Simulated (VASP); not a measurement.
Cs2WBr6:

```
W Cs Br
1.0
     0.00000    5.36650    5.36650
     5.36650    0.00000    5.36650
     5.36650    5.36650    0.00000
W Cs Br
1 2 6
Direct
  0.00000 0.00000 0.00000
  0.75000 0.75000 0.75000
  0.25000 0.25000 0.25000
  0.76322 0.76322 0.23678
  0.23678 0.23678 0.76322
  0.76322 0.23678 0.76322
  0.23678 0.76322 0.76322
  0.23678 0.76322 0.23678
  0.76322 0.23678 0.23678
```

```yaml
Program: VASP 6.6.1
Task: single point
Functional: PBE
Potentials_or_basis: VASP PAW PBE potentials, release 64 (W_sv, Cs_sv, Br)
Cutoff: 520 eV
k_mesh: 5 × 5 × 5
Occupations: fermi-dirac, width 0.05 eV
Spin: no spin polarisation
```

On this cell: pressure 1.0 GPa; largest force 0.039 eV/Å; band gap on the k mesh none (metal or under the smearing width).

The same run follows on a disturbed copy (atoms moved at random, drawn with an rms of 0.05 Å):

```
CELL_PARAMETERS angstrom
0.00000 5.36650 5.36650
5.36650 0.00000 5.36650
5.36650 5.36650 0.00000
ATOMIC_POSITIONS crystal
W 0.00325 0.00197 0.99455
Cs 0.75024 0.75249 0.74745
Cs 0.25286 0.24839 0.24630
Br 0.76016 0.76046 0.23904
Br 0.24144 0.24045 0.76550
Br 0.75858 0.23545 0.77384
Br 0.24291 0.76522 0.75898
Br 0.24302 0.75509 0.24036
Br 0.76340 0.23501 0.24059
```

Question: What changes?

Answer: The energy (extrapolated to zero smearing) moves by +5.3 meV/atom; pressure 0.4 GPa; largest force 0.775 eV/Å; band gap on the k mesh none (metal or under the smearing width).

Forces on the atoms (eV/Å):
```
W    0.292  0.661 -0.280
Cs  -0.006  0.036  0.000
Cs   0.068  0.017 -0.028
Br  -0.063  0.050  0.396
Br  -0.056 -0.075 -0.243
Br  -0.110 -0.243  0.125
Br   0.067 -0.047 -0.023
Br   0.009 -0.426  0.019
Br  -0.203  0.029  0.035
```

Stress tensor (GPa, compression positive):
```
 0.56  0.10  0.02
 0.10  0.66 -0.09
 0.02 -0.09  0.13
```

Of two timed runs behind this (PBE single point; inputs of 9 atoms), the shorter took 2.6 min of wall time and the longer 14 min, on one MPI rank of Intel Xeon Platinum 8559C (Emerald Rapids). Launch command: `mpirun -np 1 vasp_std > vasp.out`. The hosts were shared, so the times are rough.
